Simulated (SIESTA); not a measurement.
## CuCl2 under changes of volume

One of the cells (29.413 Å³/atom); the others are scaled copies at fixed shape and fractional positions:

```xyz
3
Lattice="4.5206 0.0000 0.0000 0.0000 4.5206 0.0000 0.0000 0.0000 4.3177" Properties=species:S:1:pos:R:3 pbc="T T T"
Cu    0.0000    0.0000    0.0000
Cl    0.0000    2.2603    0.0000
Cl    2.2603    0.0000    0.0000
```

Measurements of this composition are mostly on another form, of space group No. 12.

```yaml
Program: SIESTA 5.4.2
Functional: LDA
Potentials_or_basis: PseudoDojo 0.4 standard (LDA files)
Basis: DZP (energy shift 0.003 Ry; two zetas on semicore shells)
Grid_cutoff: 800 Ry
Energy_shift: 0.003 Ry
k_mesh: 6 × 6 × 6
Occupations: fermi-dirac, width 0.05 eV
Spin: no spin polarisation
```

| volume (Å³/atom) | energy over the lowest point (meV/atom) | pressure (GPa) |
| --- | --- | --- |
| 27.648 | 0.00 | -0.2 |
| 28.236 | 2.35 | -1.1 |
| 28.824 | 7.89 | -1.9 |
| 29.413 | 16.27 | -2.6 |
| 30.001 | 27.09 | -3.2 |
| 30.589 | ? | ? |
| 31.177 | 54.90 | -4.3 |

**Question.** What does the run at 30.589 Å³/atom give?

**Answer.** Energy over the lowest point 40.05 meV/atom; pressure -3.8 GPa.

Worked out: A Birch-Murnaghan fit of order 3 (a polynomial in V^(-2/3)) to the other rows has its minimum at 27.55 Å³/atom, just outside them, with B0 = V·E''(V) = 48 GPa and B' = 5.2 at fixed shape and positions, which overstates the stiffness. It gives 40.06 meV/atom at 30.589 Å³/atom, against the run's 40.05, and -dE/dV = -3.8 GPa, against -3.8.

Energies are extrapolated to zero smearing.

Caveats: short orbitals over semicore shells can move pressures by several GPa; the basis of atomic orbitals isn't converged, which shifts pressures, moduli and gaps; an odd number of electrons without spin polarisation forces a metal; a magnetic or distorted state may lie lower; the run has no spin polarisation.

Run times: 7 timed runs behind this (LDA single point; inputs of 3 atoms) took 71 to 87 s of wall time each (median 80 s), on one thread of Intel Xeon at 2.5 GHz (Skylake/Cascade Lake). Launch command of the longest: `siesta < CuCl2.fdf > CuCl2.out 2>&1`. The hosts were shared with other jobs, which can slow a run.
